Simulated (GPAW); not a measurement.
Runs of GPAW 26.7.0 on FeO (Wuestite). The structure is cubic, space group Fm-3m (No. 225). The conventional cell has a = 4.311 Å, b = 4.311 Å, c = 4.311 Å, α = 90.00°, β = 90.00°, γ = 90.00°. Around Fe (site symmetry m-3m) lie 6 O at 2.16 Å. Around O (site symmetry m-3m) lie 6 Fe at 2.16 Å. 

```tsv
task	level	potentials or basis	cell	smearing	eigensolver	optimizer	fmax	max steps	convergence	gap on the mesh (eV)	pressure (GPa)	moment (μB)
single point	PBEsol	PAW data sets generated in the run's folder for this functional, pw	as given	gaussian 0.05 eV	-	-	-	-	-	none	(a)	4.00
relaxation of cell and atoms	BLYP+D3(BJ)	PAW data sets generated in the run's folder for this functional, pw	relaxed	fermi-dirac 0.05 eV	davidson	LBFGS	0.05 eV/Å	100	density=1e-05 forces=0.0001	none	-0.8	4.00
single point	RPBE	the program's PAW data sets (release 1.2.1) made for this functional, pw	as given	gaussian 0.05 eV	-	-	-	-	-	none	6.7	4.00
relaxation of cell and atoms	BLYP+D4	PAW data sets generated in the run's folder for this functional, pw	relaxed	fermi-dirac 0.05 eV	davidson	FIRE	0.02 eV/Å	60	density=1e-05 forces=0.0001	none	-0.3	4.00
```

Alike in all rows: spin collinear, ferromagnetic start; k mesh 11 × 11 × 11; cutoff (eV) 800.

Task: Fill in the values left out.

Result: (a) -7.1.

Caveats: a cell with one magnetic atom can't hold antiferromagnetic order, which such compounds often take; semilocal functionals often make such compounds metallic where correlation or magnetic order opens a gap, which also shifts bond lengths; each step starts from the last one's moments, so a moment once lost doesn't come back (some runs); the real-space grid changes only in steps as the cell moves (some runs); pairwise dispersion overbinds metals, which lowers pressure and volume (some runs); the relaxation stopped at its first step, so nothing moved (some runs).

A gap of «none» marks a metal or a gap under the smearing width.

Runs at the PBE level aren't shown here.

Wall-clock times with 2 atoms in the input: RPBE single point, 22 s; PBEsol single point, 24 s; BLYP+D3(BJ) cell relaxation, 24 s; BLYP+D4 cell relaxation, 2.5 min. They ran on one thread of Intel Xeon Platinum 8375C (Ice Lake). This isn't a like-for-like benchmark. The hosts were shared with other jobs, which can slow a run.
